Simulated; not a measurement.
**Al2Os (I4/mmm): elastic constants by finite strains**

Computed with r²SCAN, PAW on the program's default frozen-core files (fitted under PBE), scalar-relativistic; not a measurement.

The cell comes from a PAW relaxation under the same functional.

The structure is one entry of a database and needn't be the stable phase.

Launched as:

```sh
dft run input.yaml --threads 2 --pin off --max-ram 5120MiB --backend cpu --events-out ev --progress --plain --runs-dir out
```

Input:

```yaml
crystal:
  lattice:
    - [-1.57846504151, 1.57846504151, 4.15446531352]
    - [1.57846504151, -1.57846504151, 4.15446531352]
    - [1.57846504151, 1.57846504151, -4.15446531352]
  atoms:
    - { symbol: Al, position: [0.338704704865, 0.338704704865, 0.0] }
    - { symbol: Al, position: [0.661295295135, 0.661295295135, 0.0] }
    - { symbol: Os, position: [0.0, 0.0, 0.0] }
kpoints:
  mp_grid: { grid: [10, 10, 10] }
scf:
  occupations: { method: fixed }
hamiltonian:
  xc: r2scan
  pseudopotentials: { kind: paw }
elastic:
  mode: relaxed_ion
  stencil: two_point
  amplitude: 0.005
```

Output:

```
Warning: RAYON_NUM_THREADS=2 ignored (pool sized by the plan → 2); use --threads N
Engine: dft, x86_64-unknown-linux-gnu
Pseudopotentials: kind: paw
Pseudopotential: Al, paw, valence charge 3, recommended cutoff 500 eV (meta_gga), Al.paw
Pseudopotential: Os, paw, valence charge 16, recommended cutoff 500 eV (meta_gga), Os.paw
Functional definition: r2SCAN
  parameter k0 = 0.174
  parameter k1 = 0.065
  parameter a1 = 4.9479
  exchange = r2scan_x(k0 = k0, k1 = k1, a1 = a1)
  correlation = r2scan_c
Crystal: 3 atoms, lattice volume = 41.404 Å³
Basis set: ecut = 500 eV, 1055 PW (Γ), exchange–correlation on 144×144×144 points (64 copies of the dense FFT grid, shifted against one another)
Bands: 15, of which v1, the nominal top of the filled ones, is band 11 counted from 1 (10 counted from 0)
Symmetry: 16 space group operations
Space group: I4/mmm (ITA 139), of the structure as read, at distance tolerance 3.5e-5 Å
k-points: 102 of 1000
Non-local potential: Al, projectors of the file, l = 0: 2, l = 1: 2, l = 2: 1
Non-local potential: Os, projectors of the file, l = 0: 3, l = 1: 2, l = 2: 2, l = 3: 1
PAW form: soft (Blöchl's): semilocal exchange-correlation on the pseudo side does not see the compensation charge
PAW frozen core: Al, regenerated for the run's functional (the file was generated under x = pbe(κ = 0.804, μ = 0.2195149727645171), c = pbe(β = 0.06672455060314922))
PAW frozen core: Os, regenerated for the run's functional (the file was generated under x = pbe(κ = 0.804, μ = 0.2195149727645171), c = pbe(β = 0.06672455060314922))
PAW one-centre angular grid: Al, 302 points (default); XC on 160 Gauss nodes
PAW one-centre angular grid: Os, 590 points (default); XC on 160 Gauss nodes
Initial density: superposition of atomic densities (neutral atoms: chi_scale 0, normalization atom), corrected by the library's trained network
Initial wavefunctions: pseudopotential atomic-orbital guess
Functional: x = r2scan, c = r2scan; τ floored in thin density (d = 2e-4 eV/Å³)
SCF iter   1: F=—  HF=-12480.318908 eV  |F-HF|=—  |Δ(HF+E_count)|=         —  Δρ=9.91e-3  dr2=5.32e-2  dr2_τ=6.42e-2  ethr=1.77e-3  ⟨swp⟩=4.6  Hψ=7267  notcnv=0  defer=164
preconditioner: auto → none  [insulator: Δε(μ)=0.413 eV  Ē_g=8.220 eV  n_scr=10 (ndim 8)  ℏωp=21.6 eV  f_vac=0.000  ε∞_Penn≈7.9]
SCF iter   2: F=—  HF=-12480.363521 eV  |F-HF|=—  |Δ(HF+E_count)|=   4.46e-2  Δρ=9.11e-3  dr2=6.18e-2  dr2_τ=1.18e-2  ethr=2.42e-4  ⟨swp⟩=2.1  Hψ=3249  notcnv=0  defer=202
SCF iter   3: F=—  HF=-12480.351309 eV  |F-HF|=—  |Δ(HF+E_count)|=   1.22e-2  Δρ=3.25e-3  dr2=1.59e-3  dr2_τ=2.16e-4  ethr=2.42e-4  ⟨swp⟩=2.0  Hψ=2218  notcnv=0  defer=203
SCF iter   4: F=—  HF=-12480.351624 eV  |F-HF|=—  |Δ(HF+E_count)|=   3.15e-4  Δρ=2.56e-4  dr2=1.87e-5  dr2_τ=1.12e-5  ethr=7.23e-6  ⟨swp⟩=2.5  Hψ=2548  notcnv=0  defer=204
SCF iter   5: F=—  HF=-12480.351625 eV  |F-HF|=—  |Δ(HF+E_count)|=   7.76e-7  Δρ=9.03e-5  dr2=2.07e-6  dr2_τ=3.32e-7  ethr=8.49e-8  ⟨swp⟩=2.4  Hψ=2346  notcnv=0  defer=47
SCF iter   6: F=—  HF=-12480.351622 eV  |F-HF|=—  |Δ(HF+E_count)|=   2.98e-6  Δρ=2.27e-5  dr2=1.15e-7  dr2_τ=1.16e-8  ethr=9.40e-9  ⟨swp⟩=2.5  Hψ=2281  notcnv=0  defer=7
[... 135 lines left out ...]
  E_paw        = -9986.047553  (= ΣΔE_a)
  E_vpaw       = -224.485743  (= ΣTr[D̂ρ^β])
  E_aug_tail   = -0.000150  (compensation charges beyond the density's cutoff)
  E_vtau       = 21.349206  (kinetic-family band-sum trace: ∫τ·v_τ [+ j·A + Jᵃ·Aᵃ] dr)
  E_ewald      = -1877.904156
  E_core_change = -0.505229  (= ΣΔE_core)
  E_smearing   = -0.000000  (= −TS)
  E_closure    = 0.000000  (closes the sum)
  Σ components = -12480.351622   (vs F -12480.351622, Δ=0.00e0)
--- Forces (eV/Å), atoms counted from 1 ---
  atom   1  Al     0.00000000     0.00000000    -0.00000007
  atom   2  Al     0.00000000     0.00000000     0.00000007
  atom   3  Os     0.00000000     0.00000000    -0.00000000
  max |Σ_I F_I| component: 3.12e-17 eV/Å
--- Stress (GPa, compression-positive) ---
       -0.011244       0.000000       0.000000
        0.000000      -0.011244      -0.000000
        0.000000      -0.000000       0.012726
  P = ⅓ Tr σ = -0.0033 GPa (-0.033 kbar)
--- Elastic constants: 4 strain directions × 2 members + reference (group order 16) ---
  dense FFT box of the reference and of every strained cell: 36×36×36
  strains applied: 11, 33, 23, 12; error gains: componentwise 1.00 (the most a stress slope's error grows in a printed constant), spectral 1.41 (1 for all six strains in a standard setting)
  reference relaxed by the batch: 3 steps; max|allowed force component| 4.98e-4 eV/Å at the deck's positions, 3.13e-8 at the last accepted step, 2.48e-8 by the solve of record
  largest displacement 2.2e-5 Å; the constants are those of the deck's cell at these positions:
  atoms:
    - { symbol: Al, position: [0.3387019983888371, 0.3387019983888371, 7.943543936061019e-36] }
    - { symbol: Al, position: [0.661298001611163, 0.661298001611163, 3.8923365286699e-36] }
    - { symbol: Os, position: [-2.7184659824463483e-22, -2.7184659824464254e-22, -1.1835880464730919e-35] }
  C = ∂σ_k/∂η_j (tension-positive GPa; Voigt order 11 22 33 23 13 12):
       359.107    131.696    125.931      0.000      0.000      0.000
       131.696    359.107    125.931      0.000      0.000      0.000
       125.980    125.980    364.985      0.000      0.000      0.000
         0.000      0.000      0.000    203.978      0.000      0.000
         0.000      0.000      0.000      0.000    203.978      0.000
        -0.000      0.000      0.000      0.000      0.000    170.216
  reference stress σ⁰ (GPa):      0.011      0.011     -0.013      0.000      0.000      0.000
  C* (energy form; C + prestress term) asymmetry max|C*_kj − C*_jk| = 2.476e-2 GPa — a small one proves nothing (zero by symmetry where the batch's group is 432, −43m or m−3m); a large one is finite-difference/SCF noise where ...
  moduli (Voigt/Reuss/Hill, GPa): K = 205.60/205.60/205.60   G = 162.27/152.24/157.26   E = 375.93   ν = 0.195
  mechanically stable: yes (min eigenvalue of sym C = 170.22 GPa)
  the stresses are not corrected for the forces that the relaxations left standing (`elastic.f_tol`)
  strain η (Voigt 11):  stress-route row diagonal C_11 = 359.11 GPa, energy-path curvature d²(F+E_count+ΔE)/dδ²/Ω₀ = 359.07 GPa
         δ    σ_11 (GPa)             F (eV)   n_scf  n_hpsi   n_pw
    -5.000e-3      -1.8153      -12480.3504620       2   23109   1059   relax 2 steps, max|allowed force component| 3.67e-5 eV/Å
     5.000e-3       1.7758      -12480.3504611       2   22733   1070   relax 3 steps, max|allowed force component| 1.47e-7 eV/Å
  strain η (Voigt 33):  stress-route row diagonal C_33 = 364.99 GPa, energy-path curvature d²(F+E_count+ΔE)/dδ²/Ω₀ = 364.93 GPa
         δ    σ_33 (GPa)             F (eV)   n_scf  n_hpsi   n_pw
    -5.000e-3      -1.8874      -12480.3504031       2   13616   1058   relax 3 steps, max|allowed force component| 3.78e-6 eV/Å
     5.000e-3       1.7624      -12480.3504831       2   13655   1080   relax 3 steps, max|allowed force component| 7.24e-6 eV/Å
  strain η (Voigt 23):  stress-route row diagonal C_44 = 203.98 GPa, energy-path curvature d²(F+E_count+ΔE)/dδ²/Ω₀ = 203.99 GPa
         δ    σ_23 (GPa)             F (eV)   n_scf  n_hpsi   n_pw
    -5.000e-3      -1.0199      -12480.3509630       2   38491   1070   relax 3 steps, max|allowed force component| 1.30e-7 eV/Å
     5.000e-3       1.0199      -12480.3509630       2   37571   1070   relax 3 steps, max|allowed force component| 1.46e-8 eV/Å
  strain η (Voigt 12):  stress-route row diagonal C_66 = 170.22 GPa, energy-path curvature d²(F+E_count+ΔE)/dδ²/Ω₀ = 170.19 GPa
         δ    σ_12 (GPa)             F (eV)   n_scf  n_hpsi   n_pw
    -5.000e-3      -0.8511      -12480.3510719       2   22822   1064   relax 2 steps, max|allowed force component| 2.98e-8 eV/Å
     5.000e-3       0.8511      -12480.3510719       2   22843   1064   relax 2 steps, max|allowed force component| 3.19e-5 eV/Å
```

The calculation finished and met its thresholds.

**Elastic moduli**

Elastic constants of a crystal by Kohn-Sham DFT: slopes of the stress over finite engineering strains of the given cell, Voigt indices, Cartesian axes as in the input; Hill averages of a grain aggregate, Debye temperature from the mean sound speed over directions.

```json
{
  "Bulk modulus": "205.6 GPa",
  "Shear modulus": "157.3 GPa",
  "Young modulus": "375.9 GPa",
  "Poisson ratio": "0.1953",
  "Bulk over shear modulus": "1.307",
  "Elastic anisotropy index": "0.3296",
  "Least young modulus": "291 GPa",
  "Largest young modulus": "439.8 GPa",
  "Longitudinal sound speed": "6512 m/s",
  "Transverse sound speed": "4007 m/s",
  "Elastic debye temperature": "545.5 K",
  "Linear compressibility (x, y, z)": "1.622, 1.622, 1.621 1/TPa"
}
```

**Elastic constants**

- Pressure at rest: -0.003 GPa
- Least elastic eigenvalue: 170.2 GPa
- Elastically stable: yes

| index | elastic (GPa) |
| --- | --- |
| 11 | 359.1 |
| 12 | 131.7 |
| 13 | 126 |
| 33 | 365 |
| 44 | 204 |
| 66 | 170.2 |

### Strained cells

Stress of each strained cell less that at rest, tension positive.

| strain component | strain | stress xx (GPa) | stress yy (GPa) | stress zz (GPa) | stress yz (GPa) | stress xz (GPa) | stress xy (GPa) | relaxation steps |
| --- | --- | --- | --- | --- | --- | --- | --- | --- |
| xx | -0.005 | -1.827 | -0.6683 | -0.6372 | 0 | 0 | 0 | 2 |
| xx | 0.005 | 1.765 | 0.6487 | 0.6226 | 0 | 0 | 0 | 3 |
| zz | -0.005 | -0.6365 | -0.6365 | -1.875 | 0 | 0 | 0 | 3 |
| zz | 0.005 | 0.6228 | 0.6228 | 1.775 | 0 | 0 | 0 | 3 |
| yz | -0.005 | -0.0064 | -0.0055 | -0.0041 | -1.02 | 0 | 0 | 3 |
| yz | 0.005 | -0.0064 | -0.0055 | -0.0041 | 1.02 | 0 | 0 | 3 |
| xy | -0.005 | -0.0067 | -0.0067 | -0.0058 | 0 | 0 | -0.8511 | 2 |
| xy | 0.005 | -0.0067 | -0.0067 | -0.0056 | 0 | 0 | 0.8511 | 2 |

Caveats: frozen-core PAW files fitted under PBE, their cores solved anew for the functional of the run; no spin-orbit coupling on heavy atoms.

Cost: 6.8 min on 2 threads of Intel(R) Xeon(R) Processor @ 2.50GHz (Skylake/Cascade Lake), on a shared host, peak memory 0.75 GiB.
